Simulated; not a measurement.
## Si$_{2}$N$_{2}$O: ab initio molecular dynamics

Method: DFT PBEsol, scalar-relativistic, plane waves, PAW. Cutoff 420 eV, shifted (0.5, 0.5, 0.5 steps) 2×2×2 k-points, Fermi–Dirac smearing of 0.043 eV. The mesh is coarse. No spin polarisation.

20 atoms, starting at 1.05 times the perfect crystal's volume (space group Cmc2_1); Langevin thermostat at 500 K (friction 0.02 fs⁻¹), fixed cell; 300 steps of 2 fs. The run is short and not equilibrated.

First frame:

```
Si N O
1.0
     0.00000    5.60793    0.00000
     4.53390    2.80397   -4.94474
    -4.53390    2.80397   -4.94474
Si N O
8 8 4
Direct
  0.86031 0.58226 0.03017
  0.36008 0.07583 0.55426
  0.79167 0.97353 0.15689
  0.29237 0.50119 0.65385
  0.83361 0.24884 0.38621
  0.33959 0.74491 0.91470
  0.81738 0.34296 0.77986
  0.29758 0.83312 0.28729
  0.97562 0.46370 0.83093
  0.49187 0.95087 0.33307
  0.50387 0.26851 0.55383
  0.99410 0.76294 0.03153
  0.97881 0.00251 0.27351
  0.47217 0.53615 0.78103
  0.49851 0.73932 0.06761
  0.00384 0.22343 0.58062
  0.41760 0.94133 0.75110
  0.84745 0.46368 0.25523
  0.21754 0.66648 0.50176
  0.74360 0.17987 0.00014
```

```yaml
Mean_temperature_over_the_second_half: 522 K
Mean_pressure_over_the_second_half_kinetic_part_included: -5.7 GPa
Mean_potential_energy_above_the_perfect_crystal_relaxed_at_volume_ratio_1;_besides_heat_the_difference_comes_from_the_volume_5_%_larger;_its_own_run_had_another_smearing_without_effect_beside_its_gap: 79 meV/atom
Mean-square_drift_of_N_from_first_to_last_step_mean_shift_of_all_atoms_removed: 0.03 Å²
Mean-square_drift_of_O_from_first_to_last_step_mean_shift_of_all_atoms_removed: 0.04 Å²
Mean-square_drift_of_Si_from_first_to_last_step_mean_shift_of_all_atoms_removed: 0.01 Å²
```

Pair distribution functions g(r), second half of the run, up to half the cell's height:

```csv
r (Å),N-Si,O-Si
1.45,0.0,0.0
1.55,0.0,1.8
1.65,3.2,14.9
1.75,17.3,1.7
1.85,3.9,0.0
1.95,0.0,0.0
2.05,0.0,0.0
2.15,0.0,0.0
2.25,0.0,0.0
2.35,0.0,0.0
```

Along the run (potential energy from its first value; pressure with the kinetic part):

```tsv
t (fs)	T (K)	ΔE_pot (meV/atom)	P (GPa)
0.0	475	0.0	-4.4
24.0	890	-96.1	-6.6
48.0	518	-83.4	-7.5
72.0	668	-102.6	-7.7
96.0	553	-82.5	-6.6
120.0	486	-98.6	-6.3
144.0	605	-123.0	-7.5
168.0	361	-87.9	-8.2
192.0	585	-112.0	-8.2
216.0	422	-106.9	-6.1
240.0	473	-111.7	-5.1
264.0	356	-100.0	-4.9
288.0	433	-113.3	-5.4
312.0	419	-106.2	-5.6
336.0	359	-119.6	-6.8
360.0	576	-106.9	-5.0
384.0	452	-104.6	-5.5
408.0	484	-120.1	-5.1
432.0	407	-110.8	-5.7
456.0	523	-120.5	-5.0
480.0	467	-95.4	-5.1
504.0	574	-87.4	-4.7
528.0	622	-78.2	-5.2
552.0	721	-87.5	-6.7
576.0	663	-96.2	-7.1
600.0	645	-121.0	-7.3
```

Cost: 1 run of about 32 core-minutes (earlier runs that led there not counted), on Arm Neoverse V1 (shared hosts).